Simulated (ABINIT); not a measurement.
Wanted: the native input for an ABINIT 10.8.3 (patched build) run.

| Quantity | Value |
| --- | --- |
| Task | single point |
| Functional | BLYP |
| Potentials or basis | JTH PAW PBE v2.0 |
| Cutoff | 844 eV |
| k mesh | 10 × 10 × 10 |
| Occupations | fermi-dirac, width 0.05 eV |
| Spin | no spin polarisation |
| Fine-grid cutoff | 1442.2 eV |

The system is LuN.

```
CELL_PARAMETERS angstrom
0.00000 2.38300 2.38300
2.38300 0.00000 2.38300
2.38300 2.38300 0.00000
ATOMIC_POSITIONS crystal
Lu 0.00000 0.00000 0.00000
N 0.50000 0.50000 0.50000
```

These files were run (other wordings do the same):

run.abi

```
# Pseudopotentials
pp_dirpath "./"
pseudos "Lu.GGA_PBE-JTH.xml, N.GGA_PBE-JTH.xml"

# Structure
acell 3*1.0 Angstrom
rprim
     0.0000000000     2.3830000000     2.3830000000
     2.3830000000     0.0000000000     2.3830000000
     2.3830000000     2.3830000000     0.0000000000
ntypat 2
znucl 71 7
natom 2
typat 1 2
xcart
     0.0000000000     0.0000000000     0.0000000000
     4.5032173550     4.5032173550     4.5032173550

# Plane-wave basis
ecut 31.0
pawecutdg 53.0
pawxcdev 0

# k points
kptopt 1
ngkpt 10 10 10
nshiftk 1
shiftk 0.0 0.0 0.0

# Exchange and correlation
ixc -106131

# Bands and occupations
nband 19
occopt 3
tsmear 0.05 eV

# SCF cycle
nstep 100
tolvrs 1.0e-9

# Output
iomode 3
prtwf 0
prtden 0
prteig 0
prtebands 0
enunit 1
```

Potentials or basis: JTH PAW PBE v2.0.

The run is started by

```sh
$ abinit run.abi > log 2>&1
```

Results of the run:

* Pressure: 8.4 GPa
* Band gap on the k mesh: none (metal or under the smearing width)
* Valence electrons inside the program's atomic spheres: Lu 22.86; N 2.52

Caveat: the PAW data sets were made with another functional, which shifts forces and pressure a little.

Wall time 2.6 min on 1 thread of Intel(R) Xeon(R) Platinum 8488C (Sapphire Rapids), with other jobs on the host, peak memory 0.19 GiB.
